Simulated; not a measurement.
# ⁸¹Br nuclear quadrupole resonance in Li3YBr6

Cell: a computed structure from the Materials Project (it need not be an observed phase), taken as it stands.

Space group C2/c (No. 15); a = 6.9890, b = 11.9859, c = 13.4012 Å, β = 99.67°.

```
site  Wyckoff  site symmetry       x       y       z
 Li1       8f              1  0.7596  0.9198  0.0005
 Li2       4e              2  0.5000  0.5924  0.2500
   Y       4d             -1  0.2500  0.7500  0.0000
 Br9       8f              1  0.6219  0.7440  0.1191
Br10       8f              1  0.6354  0.0799  0.1210
Br11       8f              1  0.1203  0.9198  0.1188
```

One atom of each set is listed; the run and its k-mesh use a cell of 20 atoms with edges of 6.94, 6.94, 13.40 Å.

The numbers come from a DFT calculation (r2SCAN, plane waves and PAW, scalar-relativistic, 500 eV cutoff, Γ-centred 5×5×2 k-points, Fermi–Dirac smearing 0.02 eV).

⁸¹Br: I = 3/2, Q = 257.9 mb (year-2017 value). Static lattice, zero field.

(1) Predict the zero-field ⁸¹Br lines of each site.

(2) And for ⁷⁹Br (I = 3/2, Q = 308.7 mb) on Br11?

Answers

(1) For I = 3/2 there is one line, ν = (|C_Q|/2)(1 + η²/3)^½.

```
site  atoms  V_zz (10²¹ V/m²)  C_Q (MHz)     η  line frequencies (MHz)
 Br9      4             -5.84      -36.4  0.18                    18.3
Br10      4             -5.43      -33.9  0.18                    17.0
Br11      4             10.09       62.9  0.18                    31.6
```

(2) C_Q scales with Q to 75.3 MHz, with lines at 37.8 MHz.

At Br11 V_zz points along its one bond to Y (within 1°).

Without spin–orbit coupling (the program notes it for Y) the gradients can shift by some per cent, and by up to a factor of two, as the program warns.

Hardware: 1 thread of Arm Neoverse V2 (aarch64; 8 cores open to the job, memory cap 2.5 GiB, no GPU), a shared host with a load of 0.5 a core. Wall time 2.4 min, CPU time 2.4 min, peak memory 2.1 GiB.
